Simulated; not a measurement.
NaCN: what symmetry allows forces and stress to be

```yaml
crystal:
  lattice:
    - [-1.89570, 2.90856, 2.42153]
    - [1.89570, -2.90856, 2.42153]
    - [1.89570, 2.90856, -2.42153]
  atoms:
    - { symbol: Na, position: [0.04065, 0.04065, 0.00000] }
    - { symbol: C, position: [0.60304, 0.10304, 0.50000] }
    - { symbol: N, position: [0.35631, 0.85631, 0.50000] }
```

All numbers below come from DFT PBEsol, scalar-relativistic, plane waves, PAW.

Plane waves to 420 eV, a k mesh through Γ of 8×8×8 on the computed 3-atom cell and Gaussian smearing (0.02 eV); no spin polarisation.

This distorted cell has space group Imm2, with 4 operations.

Without a calculation: in which directions can each atom feel a force?

A force must be left unchanged by every operation that keeps its atom in place, so it lies in the space that those operations leave fixed. Atoms that the group maps onto each other feel forces of one size.
```csv
atom,site symmetry,operations at the site,equivalent to atom,allowed force (Cartesian)
Na1,mm2,4,1,"along (0.00, 0.00, 1.00)"
C2,mm2,4,2,"along (0.00, 0.00, 1.00)"
N3,mm2,4,3,"along (0.00, 0.00, 1.00)"
```

That leaves 3 independent force components of 9, tied by 1 condition that the forces sum to zero, so 2 remain. A relaxation in this cell that keeps the symmetry moves the atoms in these directions alone.

And the stress tensor?

It must be invariant under the point group, which leaves 3 independent components: yz, xz, xy vanish.

Do the computed values obey this?

Yes. Forces (eV/Å):
```
Na1  0.000  0.000 -0.205
C2   0.000  0.000 -1.817
N3   0.000  0.000  2.021
```

Stress (GPa, compression positive, xx yy zz yz xz xy): -1.59 -1.63 -7.64 0.00 0.00 0.00. The program imposes the same operations on density, forces and stress, so this confirms the analysis and is no independent test of the calculation.

Time and hardware: the PBEsol single point behind this (3 atoms in its input) took 3.5 s (wall time) on one thread (processor not recorded). The program was a development build.
